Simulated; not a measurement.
## CaCd: distorted cells

Level of theory: DFT PBE, scalar-relativistic, plane waves, PAW.

Plane waves to 420 eV, a k mesh through Γ of 12×12×12 on the computed 2-atom cell and Gaussian smearing (0.10 eV); no spin polarisation.

Reference cell:

```
Ca Cd
1.0
     3.80926    0.00000    0.00000
     0.00000    3.80926    0.00000
     0.00000    0.00000    3.80926
Ca Cd
1 1
Direct
  0.00000 0.00000 0.00000
  0.50000 0.50000 0.50000
```

Each variant moves atoms of this cell by the vectors given, if any (Å), and then applies a symmetric strain (tensor components, Cartesian axes). The reference cell isn't relaxed at this level. Energies are per atom at zero smearing, counted from the lowest variant. Pressure is positive in compression.

1. strain (xx yy zz yz xz xy, %) 3.05 3.05 3.05 0.00 0.00 0.00
2. strain (xx yy zz yz xz xy, %) 1.82 1.82 1.82 0.00 0.00 0.00
3. strain (xx yy zz yz xz xy, %) -1.73 -1.73 -1.73 0.00 0.00 0.00

| variant | ΔE (meV/atom) | P (GPa) | largest force (eV/Å) | gap on mesh (eV) | space group |
| --- | --- | --- | --- | --- | --- |
| 1 | 7.8 | -1.63 | 0.00 | 0 | Pm-3m |
| 2 | ? | ? | ? | ? | ? |
| 3 | 18.9 | 3.08 | 0.00 | 0 | Pm-3m |

Question: Give the withheld rows.

Answer:
```csv
variant,ΔE (meV/atom),P (GPa),largest force (eV/Å),gap on mesh (eV),space group
2,0.0,-0.69,0.00,0,Pm-3m
```

Cost: 3 timed runs behind this (PBE single point; inputs of 2 atoms) needed 8.5 to 9.3 s of wall time each, on one thread (processor not recorded). Launch command: `dft run input.yaml --threads 1 --pin off --max-ram 1331MiB --backend cpu --events-out ev --progress --plain --runs-dir out`. The program was a development build.
